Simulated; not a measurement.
FePt₃ (Pm-3m): the held moment from field and pressure

```
Fe Pt
1.0
     3.86400    0.00000    0.00000
     0.00000    3.86400    0.00000
     0.00000    0.00000    3.86400
Fe Pt
1 3
Direct
  0.00000 0.00000 0.00000
  0.00000 0.50000 0.50000
  0.50000 0.00000 0.50000
  0.50000 0.50000 0.00000
```

The geometry is a structure as deposited in COD, held fixed and not relaxed.

Settings: LDA, 8×8×8 k mesh, Fermi–Dirac smearing of 0.05 eV. PAW means the program on its default frozen-core files. Site moments are integrated in spheres about the atoms. Start moments (μB): Fe1 3.

The free run ends with 4.04 μB per cell. Further runs hold the cell's moment M by two Fermi levels; B is half their difference over μB, positive where the field raises M. Some of them:

```tsv
M (μB/cell)	B (T)	ΔF over the free run (meV/cell)	pressure (GPa)
1.33	-4689	616.3	-12.6
2.70	-4891	177.5	-9.1
5.05	3896	107.4	-5.4
```

Question: Another run of the series gave B (T) = 1457, ΔF over the free run (meV/cell) = 17.1, pressure (GPa) = -6.8. Which moment was held?
A. 3.63
B. 6.05
C. 4.44

Answer: C. M (μB/cell) = 4.44.

Question: Another run of the series gave B (T) = -1330, ΔF over the free run (meV/cell) = 16.1, pressure (GPa) = -8.2. Which moment was held?
A. 3.63
B. 6.05
C. 4.44

Answer: A. M (μB/cell) = 3.63.

The whole series:

```tsv
M (μB/cell)	B (T)	ΔF over the free run (meV/cell)	pressure (GPa)
1.33	-4689	616.3	-12.6
2.70	-4891	177.5	-9.1
3.63	-1330	16.1	-8.2
4.44	1457	17.1	-6.8
5.05	3896	107.4	-5.4
6.05	16675	653.0	-2.4
```

The PAW files were made with PBE; the program remakes their cores once for the run's functional and then keeps them frozen. The runs typed with the search for lower states off end where their start leads. Spin–orbit coupling is left out although heavy atoms are present. These are results for the start and cell typed. The real compound can order otherwise, in a larger cell, or not at all, since semilocal functionals without spin fluctuations often overstate magnetism; near a collapse of the moment, mesh and smearing move it by tens of per cent.

Run times: 7 timed runs behind this (inputs of 4 atoms) took 8.6 to 15 s of wall time each (median 11 s), on 2 threads of Arm Neoverse V2. Launch command: `dft run input.yaml --threads 2 --pin off --max-ram 6144MiB --backend cpu --events-out ev --progress --plain --runs-dir out`. The hosts were shared with other jobs. The program was a development build.
